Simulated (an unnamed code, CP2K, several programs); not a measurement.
Energy against volume for RuTe2 (Pnnm) from a database structure, at fixed shape and fractional coordinates, computed by several methods (PBE and r2SCAN, where shown, with plane waves in the unnamed code); the cell shown is that of r2SCAN. With free coordinates or axes held, a curve is too stiff, and on another method's shape its minimum isn't the method's own volume. It is orthorhombic, Pnnm (No. 58); conventional cell a = 5.332 Å, b = 6.441 Å, c = 4.040 Å, 23.12 Å³ an atom. Te has 3 Ru at 2.64–2.65 Å and 1 Te at 2.90 Å; Ru has 6 Te at 2.64–2.65 Å. Calculated for a static, non-magnetic cell. Energies count from each curve's lowest point; fits are third-order Birch-Murnaghan.

```
CELL_PARAMETERS angstrom
5.33242 0.00000 0.00000
0.00000 6.44054 0.00000
0.00000 0.00000 4.03981
ATOMIC_POSITIONS crystal
Te 0.21961 0.36713 0.00000
Te 0.78039 0.63287 0.00000
Te 0.71961 0.13287 0.50000
Te 0.28039 0.86713 0.50000
Ru 0.00000 0.00000 0.00000
Ru 0.50000 0.50000 0.50000
```

r2SCAN, on the shape of its own relaxed cell:
```
V (Å³/atom)  E (meV/atom)
     21.736         34.19
     22.430          8.06
     23.124          0.00
     23.817          7.01
     24.511         26.61
```
V₀ = 23.13 Å³ an atom and B₀ = 116 GPa.

light PBE (260 eV, its own mesh), on the shape of the cell shown:
```
V (Å³/atom)  E (meV/atom)
     21.274         93.78
     22.199         29.95
     23.124          0.00
     24.049          8.97
     24.974         47.16
     25.898         84.82
```
The points scatter about a smooth fit, as a low cutoff and a light mesh can make them, so no fit is quoted.

Question: PBE/DZVP (CP2K), on the shape of the cell shown, gives
```csv
V (Å³/atom),E (meV/atom)
20.349,252.30
21.736,83.92
23.124,8.95
24.511,0.00
25.898,37.71
```
What equilibrium volume and bulk modulus follow?

Answer: V₀ = 24.03 Å³ an atom and B₀ = 104 GPa.

Question: PBE, on the shape of its own relaxed cell, gives
```csv
V (Å³/atom),E (meV/atom)
22.037,32.33
22.740,7.58
23.444,0.00
24.147,6.74
24.850,25.40
```
What equilibrium volume and bulk modulus follow?

Answer: V₀ = 23.44 Å³ an atom and B₀ = 108 GPa.

PBE/SZV (CP2K), on the shape of the cell shown:
```
V (Å³/atom)  E (meV/atom)
     20.349        645.96
     21.736        348.53
     23.124        160.17
     24.511         51.09
     25.898          0.00
```
The lowest point is an end point, so the minimum isn't bracketed.

Wall time of the runs with 6 atoms in the input, where recorded: PBE single point in the unnamed code (11 runs), 0.87 to 6.8 s each; r2SCAN single point in the unnamed code (5 runs), 15 to 16 s each. They ran on 2 threads of Arm Neoverse V2. The hosts were shared, so the times are rough. The unnamed code was a development build.
